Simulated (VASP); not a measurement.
# TlBr (strained database structure): one PBE single-point calculation in two programs

```yaml
crystal:
  lattice:
    - [0.00000, 3.36838, 3.36838]
    - [3.36838, 0.00000, 3.36838]
    - [3.36838, 3.36838, 0.00000]
  atoms:
    - { symbol: Tl, position: [0.00000, 0.00000, 0.00000] }
    - { symbol: Br, position: [0.50000, 0.50000, 0.50000] }
```

The two codes use different PAW datasets and cutoffs. VASP's cell holds 20 valence electrons and the unnamed code's 20. The unnamed code's stress includes a Pulay correction; VASP's doesn't.

Cutoffs: 520 eV in VASP, 420 eV in the unnamed code. k meshes: 6×6×6 and 6×6×6.

```json
{"": "gap between bands v and c", "VASP": "2.26 eV", "unnamed code": "2.25 eV"}
{"": "least direct gap", "VASP": "2.26 eV", "unnamed code": "2.25 eV"}
{"": "pressure", "VASP": "0.3 GPa", "unnamed code": "0.3 GPa"}
```

Band v is the last that the valence electrons fill when counted band by band, and c is the next. Levels in eV from the top of v, the unnamed code:

```
point    v−1      v     c   c+1
    Γ  -1.50  -1.50  6.14  6.14
    X  -2.00  -2.00  5.18  5.89
    K  -1.76  -1.26  4.17  5.06
    L  -1.36   0.00  2.25  4.20
    W  -2.41  -0.78  3.93  5.05
```

VASP:

```csv
point,v−1,v,c,c+1
Γ,-1.49,-1.49,6.15,6.15
X,-1.99,-1.99,5.19,5.90
K,-1.76,-1.26,4.17,5.06
L,-1.35,0.00,2.26,4.21
W,-2.40,-0.78,3.93,5.05
```

Run time: the PBE single point behind this (2 atoms in its input) needed 24 s of wall time on one MPI rank of Intel Xeon Platinum 8488C. The command was `mpirun -np 1 vasp_std`. The host was shared with other jobs, which can slow a run.
